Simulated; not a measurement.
The system is LaSe.

```
CELL_PARAMETERS angstrom
0.00000 3.03000 3.03000
3.03000 0.00000 3.03000
3.03000 3.03000 0.00000
ATOMIC_POSITIONS crystal
La 0.00000 0.00000 0.00000
Se 0.50000 0.50000 0.50000
```

```yaml
Program: an electronic-structure code
Task: relaxation of cell and atoms
Functional: PBEsol
Potentials_or_basis: all-electron LAPW, scalar-relativistic
Basis_error_allowed: 0.001 eV/atom
k_mesh: 8 × 8 × 8
Occupations: fermi-dirac, width 0.05 eV
Spin: no spin polarisation
```

At the start: volume 27.82 Å³/atom.

Task: Where does the relaxation end?

Result: Over 4 steps the energy falls by 2.4 meV/atom and the volume is 27.29 Å³/atom (-1.9 %); space group Fm-3m (No. 225, to 0.05 Å).

Step by step:
| step | energy change (eV) | largest force (eV/Å) | volume (Å³) |
| --- | --- | --- | --- |
| 1 | 0.0000 | 0.0000 | 55.64 |
| 2 | -0.0047 | 0.0000 | 54.62 |
| 3 | -0.0047 | 0.0000 | 54.58 |
| 4 | -0.0047 | 0.0000 | 54.58 |

Final structure:
```
La Se
1.0
     0.00000    3.01072    3.01072
     3.01072    0.00000    3.01072
     3.01072    3.01072    0.00000
La Se
1 1
Direct
  0.00000 0.00000 0.00000
  0.50000 0.50000 0.50000
```

Timing: the PBEsol cell relaxation behind this (2 atoms in its input) took 15 s of wall time on 2 threads of Arm Neoverse V1, with a peak memory of 0.31 GiB. Launch command: `dft run input.yaml --threads 2 --pin off --max-ram 6144MiB --backend cpu --events-out ev --progress --plain --runs-dir out`. The host was shared, and the program was a development build.
